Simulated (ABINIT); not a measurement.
# BeSe (F-43m) in ABINIT: notebook

One crystal, BeSe, is run at these levels: PBEsol, PBE, LDA; tasks: single point, relaxation of cell and atoms.

All numbers are computed with ABINIT 10.8.3 (patched build); they aren't measurements. Logs are shortened: lines on timing, memory, paths and dates and some standing lists are left out, and cuts for length are marked. The log counts tension as positive stress, the text compression.

### 1 The crystal as given

Symmetry: F-43m, No. 216, cubic system. Conventional cell: a = 5.070 Å, b = 5.070 Å, c = 5.070 Å, α = 90.00°, β = 90.00°, γ = 90.00°. Se (site symmetry -43m) is surrounded by 4 Be at 2.20 Å. Be (site symmetry -43m) is surrounded by 4 Se at 2.20 Å.

### 2 Single point, PBEsol

run.abi reads:

```
pp_dirpath "./"
pseudos "Se.upf, Be.upf"

acell 3*1.0
rprim
     0.0000000000     4.7904557259     4.7904557259
     4.7904557259     0.0000000000     4.7904557259
     4.7904557259     4.7904557259     0.0000000000
ntypat 2
znucl 34 4
natom 2
typat 1 2
xcart
     3.8025000000     3.8025000000     3.8025000000
     0.0000000000     0.0000000000     0.0000000000 Angstrom

ecut 39.0

kptopt 1
ngkpt 7 7 7
nshiftk 1
shiftk 0.0 0.0 0.0

ixc -116133

nband 14
occopt 3
tsmear 0.05 eV

nstep 100
tolvrs 1.0e-10

iomode 3
prtwf 0
prtden 0
prteig 0
prtebands 0
enunit 2
```

Potentials or basis: PseudoDojo NC SR PBEsol v0.4.1 standard.

Command:

```console
abinit run.abi > log 2>&1
```

run.abo:

```text
.Version 10.8.3 of ABINIT
 Symmetries : space group F-4 3 m (#216); Bravais cF (face-center cubic)
================================================================================
 Values of the parameters that define the memory need of the present run
     intxc =       0    ionmov =       0      iscf =       7    lmnmax =       6
     lnmax =       6     mgfft =      40  mpssoang =       3    mqgrid =    3001
     natom =       2  nloc_mem =       1    nspden =       1   nspinor =       1
    nsppol =       1      nsym =      24    n1xccc =    2501    ntypat =       2
    occopt =       3   xclevel =       2
       mpw =        2585          nfft =       64000          nkpt =          20
================================================================================
================================================================================

--------------------------------------------------------------------------------
------------- Echo of variables that govern the present computation ------------
--------------------------------------------------------------------------------
 -outvars: echo values of preprocessed input variables --------
            acell      1.0000000000E+00  1.0000000000E+00  1.0000000000E+00 Bohr
              amu      7.89600000E+01  9.01218200E+00
             ecut      3.90000000E+01 Hartree
           enunit           2
              ixc     -116133
         kptrlatt        7    0    0      0    7    0      0    0    7
          kptrlen      4.74230922E+01
            natom           2
            nband          14
            ngfft          40      40      40
             nkpt          20
            nstep         100
             nsym          24
           ntypat           2
           occopt           3
           prtden           0
        prtebands           0
           prteig           0
            prtwf           0
            rprim      0.0000000000E+00  4.7904557259E+00  4.7904557259E+00
                       4.7904557259E+00  0.0000000000E+00  4.7904557259E+00
                       4.7904557259E+00  4.7904557259E+00  0.0000000000E+00
          spgroup         216
           tolvrs      1.00000000E-10
           tsmear      1.83746611E-03 Hartree
            typat      1  2
           xangst      3.8025000000E+00  3.8025000000E+00  3.8025000000E+00
                       2.6005575109E-09  2.6005575109E-09  2.6005575109E-09
            xcart      7.1856835938E+00  7.1856835938E+00  7.1856835938E+00
                       4.9143414703E-09  4.9143414703E-09  4.9143414703E-09
             xred      7.5000000051E-01  7.5000000051E-01  7.5000000051E-01
                       5.1293047587E-10  5.1293047587E-10  5.1293047587E-10
            znucl       34.00000    4.00000

================================================================================

 chkinp: Checking input parameters for consistency.

================================================================================
== DATASET  1 ==================================================================

--- !DatasetInfo
iteration_state: {dtset: 1, }
dimensions: {natom: 2, nkpt: 20, mband: 14, nsppol: 1, nspinor: 1, nspden: 1, mpw: 2585, }
cutoff_energies: {ecut:  39.0, pawecutdg:  -1.0, }
electrons: {nelect:   2.00000000E+01, charge:   0.00000000E+00, occopt:   3.00000000E+00, tsmear:   1.83746611E-03, }
meta: {optdriver: 0, ionmov: 0, optcell: 0, iscf: 7, paral_kgb: 0, }
...

 Real(R)+Recip(G) space primitive vectors, cartesian coordinates (Bohr,Bohr^-1):
 R(1)=  0.0000000  4.7904557  4.7904557  G(1)= -0.1043742  0.1043742  0.1043742
 R(2)=  4.7904557  0.0000000  4.7904557  G(2)=  0.1043742 -0.1043742  0.1043742
 R(3)=  4.7904557  4.7904557  0.0000000  G(3)=  0.1043742  0.1043742 -0.1043742
 Unit cell volume ucvol=  2.1986722E+02 bohr^3
 Angles (23,13,12)=  6.00000000E+01  6.00000000E+01  6.00000000E+01 degrees

 getcut: wavevector=  0.0000  0.0000  0.0000  ngfft=  40  40  40
         ecut(hartree)=     39.000   => boxcut(ratio)=   2.10025

--- Pseudopotential description ------------------------------------------------
- pspini: atom type   1  psp file is ./Se.upf
12 -116133 2 -1 1198                          pspcod,pspxc,lmax,lloc,mmax
     nproj     2     2     2

- pspini: atom type   2  psp file is ./Be.upf
12 -116133 1 -1 1358                          pspcod,pspxc,lmax,lloc,mmax
     nproj     2     2     0

   6.60830686E+02                                ecore*ucvol(ha*bohr**3)
--------------------------------------------------------------------------------

================================================================================

--- !BeginCycle
iteration_state: {dtset: 1, }
solver: {iscf: 7, nstep: 100, nline: 4, wfoptalg: 0, }
tolerances: {tolvrs: 1.00E-10, }
...

     iter   Etot(hartree)      deltaE(h)  residm     vres2
 ETOT  1  -134.86080514558    -1.349E+02 1.560E+00 1.788E+01
 ETOT  2  -135.05076550428    -1.900E-01 4.414E-03 1.657E+00
 ETOT  3  -135.05093849250    -1.730E-04 8.328E-04 1.152E-01
 ETOT  4  -135.05095073892    -1.225E-05 1.506E-04 2.533E-03
 ETOT  5  -135.05095097275    -2.338E-07 2.264E-05 1.351E-04
 ETOT  6  -135.05095097869    -5.933E-09 3.762E-06 6.269E-06
 ETOT  7  -135.05095097916    -4.725E-10 6.100E-07 1.263E-07
 ETOT  8  -135.05095097917    -6.366E-12 1.036E-07 4.853E-09
 ETOT  9  -135.05095097917    -2.188E-12 1.725E-08 8.183E-11

 At SCF step    9       vres2   =  8.18E-11 < tolvrs=  1.00E-10 =>converged.

 Cartesian components of stress tensor (hartree/bohr^3)
  sigma(1 1)= -8.02110438E-05  sigma(3 2)=  0.00000000E+00
  sigma(2 2)= -8.02110438E-05  sigma(3 1)=  0.00000000E+00
  sigma(3 3)= -8.02110438E-05  sigma(2 1)=  0.00000000E+00

--- !ResultsGS
iteration_state: {dtset: 1, }
comment   : Summary of ground state results
lattice_vectors:
- [  0.0000000,   4.7904557,   4.7904557, ]
- [  4.7904557,   0.0000000,   4.7904557, ]
- [  4.7904557,   4.7904557,   0.0000000, ]
lattice_lengths: [   6.77473,    6.77473,    6.77473, ]
lattice_angles: [ 60.000,  60.000,  60.000, ] # degrees, (23, 13, 12)
lattice_volume:   2.1986722E+02
convergence: {deltae: -2.188E-12, res2:  8.183E-11, residm:  1.725E-08, diffor: null, }
etotal    :  -1.35050951E+02
entropy   :   0.00000000E+00
fermie    :   1.91632295E-01
cartesian_stress_tensor: # hartree/bohr^3
- [ -8.02110438E-05,   0.00000000E+00,   0.00000000E+00, ]
- [  0.00000000E+00,  -8.02110438E-05,   0.00000000E+00, ]
- [  0.00000000E+00,   0.00000000E+00,  -8.02110438E-05, ]
pressure_GPa:   2.3599E+00
xred      :
- [  7.5000E-01,   7.5000E-01,   7.5000E-01, Se]
- [  5.1293E-10,   5.1293E-10,   5.1293E-10, Be]
cartesian_forces: # hartree/bohr
- [  2.87787725E-26,   2.87787725E-26,  -8.63363174E-26, ]
- [ -2.87787725E-26,  -2.87787725E-26,   8.63363174E-26, ]
force_length_stats: {min:   9.54483903E-26, max:   9.54483903E-26, mean:   9.54483903E-26, }
...

 Integrated electronic density in atomic spheres:
 ------------------------------------------------
 Atom  Sphere_radius  Integrated_density
    1        2.00000         13.37805070
    2        2.00000          3.16056489
================================================================================

 ----iterations are completed or convergence reached----

 Mean square residual over all n,k,spin=   79.192E-12; max=  17.253E-09
 reduced coordinates (array xred) for    2 atoms
       0.750000000513      0.750000000513      0.750000000513
       0.000000000513      0.000000000513      0.000000000513
 rms dE/dt=  3.8994E-25; max dE/dt=  5.5145E-25; dE/dt below (all hartree)
    1       0.000000000000      0.000000000000     -0.000000000000
    2       0.000000000000      0.000000000000      0.000000000000

 cartesian coordinates (angstrom) at end:
    1      3.80250000000000     3.80250000000000     3.80250000000000
    2      0.00000000260056     0.00000000260056     0.00000000260056

 cartesian forces (hartree/bohr) at end:
    1      0.00000000000000     0.00000000000000    -0.00000000000000
    2     -0.00000000000000    -0.00000000000000     0.00000000000000
 frms,max,avg= 5.5107154E-26 8.6336317E-26   0.000E+00  0.000E+00  0.000E+00 h/b

 cartesian forces (eV/Angstrom) at end:
    1      0.00000000000000     0.00000000000000    -0.00000000000000
    2     -0.00000000000000    -0.00000000000000     0.00000000000000
 frms,max,avg= 2.8337238E-24 4.4395919E-24   0.000E+00  0.000E+00  0.000E+00 e/A
 length scales=  1.000000000000  1.000000000000  1.000000000000 bohr
              =  0.529177210544  0.529177210544  0.529177210544 angstroms
 Fermi (or HOMO) energy (hartree) =   0.19163   Average Vxc (hartree)=  -0.38454
 Eigenvalues (hartree) for nkpt=  20  k points:
 kpt#   1, nband= 14, wtk=  0.00292, kpt=  0.0000  0.0000  0.0000 (reduced coord)
  -3.48166   -1.57681   -1.57681   -1.57681   -1.57650   -1.57650   -0.37340    0.14545
   0.14545    0.14545    0.31254    0.32899    0.32899    0.32899
      occupation numbers for kpt#   1
   2.00000    2.00000    2.00000    2.00000    2.00000    2.00000    2.00000    2.00000
   2.00000    2.00000    0.00000    0.00000    0.00000    0.00000
 prteigrs : prtvol=0 or 1, do not print more k-points.

 Fermi (or HOMO) energy (eV) =   5.21458   Average Vxc (eV)= -10.46384
 Eigenvalues (   eV  ) for nkpt=  20  k points:
 kpt#   1, nband= 14, wtk=  0.00292, kpt=  0.0000  0.0000  0.0000 (reduced coord)
 -94.74089  -42.90706  -42.90706  -42.90706  -42.89876  -42.89876  -10.16060    3.95795
   3.95795    3.95795    8.50453    8.95219    8.95219    8.95219
 prteigrs : prtvol=0 or 1, do not print more k-points.

--- !EnergyTerms
iteration_state     : {dtset: 1, }
comment             : Components of total free energy in Hartree
kinetic             :  8.70169121433748E+01
hartree             :  3.81326450646568E+01
xc                  : -2.63839049182159E+01
Ewald energy        : -7.04385117800541E+01
psp_core            :  3.00558983714819E+00
local_psp           : -1.03747915232943E+02
non_local_psp       : -6.26357660931352E+01
internal            : -1.35050950979168E+02
'-kT*entropy'       : -2.21430352270979E-14
total_energy        : -1.35050950979168E+02
total_energy_eV     : -3.67492358998120E+03
band_energy         : -2.31687167974175E+01
...

 Cartesian components of stress tensor (hartree/bohr^3)
  sigma(1 1)= -8.02110438E-05  sigma(3 2)=  0.00000000E+00
  sigma(2 2)= -8.02110438E-05  sigma(3 1)=  0.00000000E+00
  sigma(3 3)= -8.02110438E-05  sigma(2 1)=  0.00000000E+00

-Cartesian components of stress tensor (GPa)         [Pressure=  2.3599E+00 GPa]
- sigma(1 1)= -2.35989038E+00  sigma(3 2)=  0.00000000E+00
- sigma(2 2)= -2.35989038E+00  sigma(3 1)=  0.00000000E+00
- sigma(3 3)= -2.35989038E+00  sigma(2 1)=  0.00000000E+00

== END DATASET(S) ==============================================================
================================================================================

 -outvars: echo values of variables after computation  --------
            acell      1.0000000000E+00  1.0000000000E+00  1.0000000000E+00 Bohr
           etotal     -1.3505095098E+02
            fcart      2.8778772483E-26  2.8778772483E-26 -8.6336317449E-26
                      -2.8778772483E-26 -2.8778772483E-26  8.6336317449E-26
            rprim      0.0000000000E+00  4.7904557259E+00  4.7904557259E+00
                       4.7904557259E+00  0.0000000000E+00  4.7904557259E+00
                       4.7904557259E+00  4.7904557259E+00  0.0000000000E+00
           strten     -8.0211043763E-05 -8.0211043763E-05 -8.0211043763E-05
                       0.0000000000E+00  0.0000000000E+00  0.0000000000E+00
           xangst      3.8025000000E+00  3.8025000000E+00  3.8025000000E+00
                       2.6005575109E-09  2.6005575109E-09  2.6005575109E-09
             xred      7.5000000051E-01  7.5000000051E-01  7.5000000051E-01
                       5.1293047587E-10  5.1293047587E-10  5.1293047587E-10
 Calculation completed.
```

Wall time 22 s (1 thread of Intel Xeon at 2.70GHz, shared host); peak memory 0.08 GiB.

Results:

```
Free energy                                           : -3674.9236 eV
Pressure                                              : 2.4 GPa
Band gap on the k mesh                                : 2.53 eV, indirect (least direct gap 4.55 eV)
Valence electrons inside the program's atomic spheres : Se 13.38; Be 3.16
```

Levels at points of the mesh, in eV from the valence-band top:
```tsv
k point	band 8	band 9	band 10	band 11	band 12	band 13
(0.00, 0.00, 0.00)	0.00	0.00	0.00	4.55	4.99	4.99
```

Caveat: an odd mesh through Γ misses points on the zone boundary, where band edges often lie.

### 3 Single point, PBE, spin-orbit coupling, no magnetisation

run.abi reads:

```
pp_dirpath "./"
pseudos "Se.GGA_PBE-JTH.xml, Be.GGA_PBE-JTH.xml"

acell 3*1.0 Angstrom
rprim
     0.0000000000     2.5350000000     2.5350000000
     2.5350000000     0.0000000000     2.5350000000
     2.5350000000     2.5350000000     0.0000000000
ntypat 2
znucl 34 4
natom 2
typat 1 2
xred
     0.7500000000     0.7500000000     0.7500000000
     0.0000000000     0.0000000000     0.0000000000

ecut 435.382180 eV
pawecutdg 32.0

kptopt 4
ngkpt 7 7 7
nshiftk 1
shiftk 0.0 0.0 0.0

ixc 11

nband 18
occopt 3
tsmear 0.05 eV

nspinor 2
nspden 1
pawspnorb 1

nstep 100
tolvrs 1.0e-9

iomode 3
prtwf 0
prtden 0
prteig 0
prtebands 0
enunit 2
```

Potentials or basis: JTH PAW PBE v2.0.

Command:

```console
abinit run.abi > log 2>&1
```

Run time: 33 s. Hardware: 1 thread of Intel Xeon at 2.70GHz, shared host; peak memory 0.1 GiB.

The run converged. Its results:

```yaml
Free_energy: -664.0862 eV
Band_gap_on_the_k_mesh: 2.52 eV, indirect (least direct gap 4.56 eV)
Valence_electrons_inside_the_program's_atomic_spheres: Se 4.14; Be 2.55
```

Levels at points of the mesh, in eV from the valence-band top:
| k point | band 7 | band 8 | band 9 | band 10 | band 11 | band 12 | band 13 | band 14 |
| --- | --- | --- | --- | --- | --- | --- | --- | --- |
| (0.00, 0.00, 0.00) | 0.00 | 0.00 | 0.00 | 0.00 | 4.56 | 4.56 | 4.85 | 4.85 |

Caveat: the cutoff is too short for stress, so the log's stress isn't used; an odd mesh through Γ misses points on the zone boundary, where band edges often lie.

### 4 Relaxation of cell and atoms, LDA

run.abi reads:

```
pp_dirpath "./"
pseudos "Se.upf, Be.upf"

acell 3*1.0
rprim
     0.0000000000     4.7904557259     4.7904557259
     4.7904557259     0.0000000000     4.7904557259
     4.7904557259     4.7904557259     0.0000000000
ntypat 2
znucl 34 4
natom 2
typat 1 2
chkprim 0
chksymtnons 0
tolsym 1.0e-6
xred
            3/4            3/4            3/4
            0.0            0.0            0.0

ecut 44.0
ecutsm 0.5

kptopt 1
ngkpt 7 7 7
nshiftk 1
shiftk 0.0 0.0 0.0

ixc 7

nband 14
occopt 3
tsmear 0.05 eV

nstep 80
tolvrs 1.0e-12

iomode 3
prteig 0
prtebands 0
prtwf 0
prtden 0

ionmov 2
optcell 2
ntime 50
tolmxf 2.0e-5
dilatmx 1.08
```

Potentials or basis: PseudoDojo NC SR LDA v0.4.1 standard.

Command:

```console
abinit run.abi > log 2>&1
```

It took 97 s on 1 thread of Intel Xeon at 2.70GHz, shared host; peak memory 0.1 GiB.

It converged, with:

```yaml
Free_energy: -3675.4940 eV
Relaxed_volume: 16.41 Å³/atom
Relaxed_cell: a = 3.594 Å, b = 3.594 Å, c = 3.594 Å, α = 60.00°, β = 60.00°, γ = 60.00°
Space_group_after_relaxing_to_0.05_Å: F-43m (No. 216)
Energy_gained_by_relaxing: 0.2 meV/atom
Ionic_steps: 3
Pressure_after_relaxing: 0.0 GPa
Band_gap_on_the_k_mesh: 2.54 eV, indirect (least direct gap 4.43 eV)
```

The path:
```
step  energy change (eV)  largest force (eV/Å)  pressure (GPa)  volume (Å³)
   1              0.0000                0.0000            0.62        32.58
   2             -0.0002                0.0000            0.46        32.64
   3             -0.0005                0.0000            0.00        32.82
```

Final structure:
```xyz
2
Lattice="0.0000 2.5411 2.5411 2.5411 0.0000 2.5411 2.5411 2.5411 0.0000" Properties=species:S:1:pos:R:3 pbc="T T T"
Se    3.8117    3.8117    3.8117
Be    0.0000    0.0000    0.0000
```

Caveat: an odd mesh through Γ misses points on the zone boundary, where band edges often lie.

### 5 Summary

| task | level | potentials or basis | spin | cell | cutoff (eV) | fine-grid cutoff | cell freedom (optcell) | optimiser (ionmov) | cutoff smearing ecutsm (Ha) | force stop (Ha/bohr) | gap on the mesh (eV) | pressure (GPa) |
| --- | --- | --- | --- | --- | --- | --- | --- | --- | --- | --- | --- | --- |
| single point | PBEsol | PseudoDojo NC SR PBEsol v0.4.1 standard | off | as given | 1061 | - | - | - | - | - | 2.53 | 2.4 |
| single point | PBE | JTH PAW PBE v2.0 | SOC, no magnetisation | as given | 435 | 870.764 eV | - | - | - | - | 2.52 | - |
| relaxation of cell and atoms | LDA | PseudoDojo NC SR LDA v0.4.1 standard | off | relaxed | 1197 | - | 2 | 2 | 0.5 | 2e-05 | 2.54 | 0.0 |

Alike in all rows: k mesh 7 × 7 × 7; smearing fermi-dirac 0.05 eV.

Caveats: an odd mesh through Γ misses points on the zone boundary, where band edges often lie.

Total energies depend on the potentials used, so only differences within one code and one set of settings carry meaning.
